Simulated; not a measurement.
# MoS2 (R3m): settings compared, part 2 of 2

## 4. Atomic charges, r2SCAN+U, spin-orbit coupling, no magnetisation (cell strained at random at fixed volume)

Contents of input.yaml:

```yaml
crystal:
  lattice:
    - [1.555688, 0.886825, 6.094548]
    - [-1.562708, 0.902105, 6.094086]
    - [0.009722, -1.901636, 6.111034]
  atoms:
    - { symbol: Mo, position: [0.0, 0.0, 0.0] }
    - { symbol: S, position: [0.417, 0.417, 0.417] }
    - { symbol: S, position: [0.25, 0.25, 0.25] }
hamiltonian:
  xc: r2scan
  pseudopotentials: { kind: paw_fr }
  hubbard: { sites: [{ species: Mo, l: d, u_eff: 4.5 }] }
magnetization:
  noncollinear: true
  spin_orbit: true
kpoints:
  mp_grid: { grid: [8, 8, 7] }
scf:
  occupations: { method: gaussian, width: 0.1 }
output:
  forces: true
  stress: true
  eigenvalues: true
  bader: true
  populations: true
```

Potentials or basis: built-in PAW.

Launch:

```sh
$ dft run input.yaml --threads 2 --pin off --max-ram 5120MiB --backend cpu --events-out ev --progress --plain --runs-dir out
```

What it wrote:

```text
Warning: RAYON_NUM_THREADS=2 ignored (pool sized by the plan → 2); use --threads N
basis.fft_grid_basis auto: the FFT boxes are laid along the combinations [[1, -1, 0], [1, 0, -1], [1, 0, 0]] of the cell's own vectors, 3.118, 3.188 and 6.352 Å long. The dense box has 24×24×48 points. Along the cell's own vectors, as sized, it would have 48×48×48, 4.00 times as many. basis.fft_grid_basis: typed keeps the cell's own vectors: state it where this run's energies or levels are differenced outside the engine with another run's, or held beside a run that keeps those vectors.
Mo: projections on atomic orbitals take those of the free atom [Ar 3d10] 4s2 4p6 4d5 5s1, of charge +0.00 (hamiltonian.pseudopotentials.projection_atoms); the dataset's partial waves leave at most 3.4e-8 of an orbital's norm unspanned inside its sphere
S: projections on atomic orbitals take those of the free atom [Ne] 3s2 3p4, of charge +0.00 (hamiltonian.pseudopotentials.projection_atoms); the dataset's partial waves leave at most 1.5e-11 of an orbital's norm unspanned inside its sphere
Engine: dft, aarch64-unknown-linux-gnu
Pseudopotentials: kind: paw_fr
Pseudopotential: Mo, paw_fr, valence charge 14, recommended cutoff 500 eV (meta_gga), Mo.paw#standard-fr
Pseudopotential: S, paw_fr, valence charge 6, recommended cutoff 500 eV (meta_gga), S.paw#standard-fr
Functional definition: r2SCAN
  parameter k0 = 0.174
  parameter k1 = 0.065
  parameter a1 = 4.9479
  exchange = r2scan_x(k0 = k0, k1 = k1, a1 = a1)
  correlation = r2scan_c
non-collinear run that drives no moment, with spin-orbit: no starting moment large enough to seed its density (crystal.atoms[].spin), no starting occupations that ask for one, no magnetisation constraint and no magnetic field, so the semilocal B_xc is pinned to zero
Crystal: 3 atoms, lattice volume = 53.184 Å³
Basis set: ecut = 500 eV, 1345 PW (Γ), FFT grids on a1−a2, a1−a3, a1, exchange–correlation on 96×96×192 points (64 copies of the dense FFT grid, shifted against one another)
Bands: 34, of which v1, the nominal top of the filled ones, is band 26 counted from 1 (25 counted from 0)
Symmetry: 1 space group operations + 1 with time reversal
Magnetic group: BNS 1.2 (UNI 2), of the structure as read, at distance tolerance 3.8e-5 Å
k-points: 226 of 448 (time reversal used)
Projection manifold: j_resolved (fully-relativistic pseudo-atomic orbitals)
Non-local potential: Mo, projectors of the file, l = 0: 3, l = 1: 4, l = 2: 4, l = 3: 2
Non-local potential: S, projectors of the file, l = 0: 2, l = 1: 4, l = 2: 4
PAW form: soft (Blöchl's): semilocal exchange-correlation on the pseudo side does not see the compensation charge
[... 44 lines left out ...]
  E_aug_tail   = 0.000007  (compensation charges beyond the density's cutoff)
  E_vtau       = 25.770525  (kinetic-family band-sum trace: ∫τ·v_τ [+ j·A + Jᵃ·Aᵃ] dr)
  E_ewald      = -1626.527702
  E_core_change = -0.440339  (= ΣΔE_core)
  E_smearing   = -0.000000  (= −TS)
  E_closure    = -0.000000  (closes the sum)
  Σ components = -6770.219055   (vs F -6770.219055, Δ=0.00e0)
--- Hubbard shell moments (per corrected site; Tr N, ν in electrons; μ in μ_B) ---
  shell 0: Tr N=5.1671  μ_S=(+0.0000, -0.0000, +0.0000)  μ_L=(-0.0000, -0.0000, +0.0000)  μ=(-0.0000, -0.0000, +0.0000)  ν=0.0328 along (-0.001, +0.073, +0.997)
--- Forces (eV/Å), atoms counted from 1 ---
  atom   1  Mo     0.06755929     0.18755228     0.11764996
  atom   2  S     -0.03703683     0.07547053     0.42262247
  atom   3  S     -0.03048211    -0.26290989    -0.54019874
  max |Σ_I F_I| component: 1.13e-4 eV/Å
--- Stress (GPa, compression-positive) ---
        6.730806       0.789401       0.003441
        0.789401       0.802193       1.812002
        0.003441       1.812002       6.377857
  P = ⅓ Tr σ = 4.6370 GPa (46.370 kbar)
--- Band table (eV; the first three rows and the last of 226) ---
  k-point 0: bands = ["-52.5473", "-52.5473", "-27.5241", "-27.5241", "-25.1193", "-25.1193", "-24.9886", "-24.9886", "-4.8600", "-4.8600", "-3.0023", "-3.0023", "3.5089", "3.5089", "6.9836", "6.9836", "7.3692", "7.3692", "8.4544", "8.4544", "8.6426", "8.6426", "9.5126", "9.5126", "9.7396", "9.7396", "13.0576", "13.0576", "13.3588", "13.3588", "13.4316", "13.4316", "13.7024", "13.7024"]
  k-point 1: bands = ["-52.5394", "-52.5394", "-27.5457", "-27.5451", "-25.1404", "-25.1398", "-25.0234", "-25.0226", "-4.5560", "-4.5554", "-2.9159", "-2.9149", "3.8548", "3.8559", "6.4725", "6.4744", "7.5764", "7.5844", "7.6795", "7.6828", "8.2268", "8.2308", "9.4018", "9.4183", "9.8003", "9.8037", "12.6255", "12.6335", "13.2242", "13.2270", "13.3615", "13.3706", "13.8483", "13.8576"]
  k-point 2: bands = ["-52.5220", "-52.5220", "-27.5968", "-27.5960", "-25.2237", "-25.2229", "-25.0569", "-25.0566", "-3.7893", "-3.7876", "-2.7094", "-2.7066", "4.3512", "4.3530", "5.6985", "5.7155", "6.3271", "6.3526", "7.5102", "7.5112", "8.4606", "8.4696", "8.8489", "8.8610", "9.1646", "9.1707", "12.2280", "12.2524", "12.8237", "12.8280", "14.1461", "14.1563", "14.5397", "14.5498"]
  k-point 225: bands = ["-52.5456", "-52.5456", "-27.5298", "-27.5295", "-25.1239", "-25.1236", "-24.9992", "-24.9986", "-4.5247", "-4.5244", "-3.4127", "-3.4125", "4.5736", "4.5741", "6.8202", "6.8228", "7.1741", "7.1792", "7.4275", "7.4299", "8.5210", "8.5367", "8.6255", "8.6397", "10.6122", "10.6138", "13.0381", "13.0872", "13.2077", "13.2566", "13.4140", "13.4297", "13.6453", "13.6626"]
Occupation matrices written to <dir>
--- Löwdin populations: 3 sites ---
  site symbol       q [e]
     0     Mo     13.6613
     1      S      6.0725
     2      S      6.0658
  spilling = 0.007709 (of n_electrons = 26.000000)
--- Bader charges: 3 sites ---
  site symbol  charge [e]  shift [e]  m_x [muB]  m_y [muB]  m_z [muB]
     0     Mo      1.3184     0.0019     0.0000     0.0000     0.0000
     1      S     -0.6596     0.0009     0.0000     0.0000     0.0000
     2      S     -0.6588     0.0010     0.0000     0.0000     0.0000
  estimated error of the sums over rays = 7.5e-4 e
```

Run time: 3.2 min. Hardware: 2 threads of Arm Neoverse V1, shared host; peak memory 1.7 GiB.

Results:

- Free energy: -6770.2191 eV
- Pressure: 4.6 GPa
- Largest force: 0.602 eV/Å
- Band gap on the k mesh: 0.95 eV, indirect (least direct gap 1.47 eV)
- Bader charges: Mo +1.32; S -0.66 e

Forces on the atoms (eV/Å):
```
Mo   0.068  0.188  0.118
S   -0.037  0.075  0.423
S   -0.030 -0.263 -0.540
```

Stress tensor (GPa, compression positive):
```
6.73 0.79 0.00
0.79 0.80 1.81
0.00 1.81 6.38
```

Levels at points of the mesh, in eV from the valence-band top:
| k point | band 22 | band 23 | band 24 | band 25 | band 26 | band 27 | band 28 | band 29 | band 30 | band 31 |
| --- | --- | --- | --- | --- | --- | --- | --- | --- | --- | --- |
| (0.00, 0.00, 0.00) | -1.99 | -1.12 | -1.12 | -0.90 | -0.90 | 2.42 | 2.42 | 2.72 | 2.72 | 2.80 |
| (0.00, -0.50, 0.00) | -2.05 | -1.60 | -1.60 | -1.32 | -1.32 | 1.81 | 1.81 | 2.24 | 2.24 | 4.03 |
| (-0.50, 0.00, 0.00) | -2.04 | -1.69 | -1.69 | -1.26 | -1.26 | 1.85 | 1.85 | 2.21 | 2.21 | 4.03 |
| (-0.50, -0.50, 0.00) | -2.78 | -1.52 | -1.52 | -1.27 | -1.27 | 1.77 | 1.77 | 2.33 | 2.33 | 3.76 |

Caveat: odd divisions of the mesh miss points on the zone boundary, where band edges often lie, so the gap on the mesh can be too wide; the PAW data sets come from PBE, with cores solved anew for the run's functional, which leaves a small shift of forces and pressure.
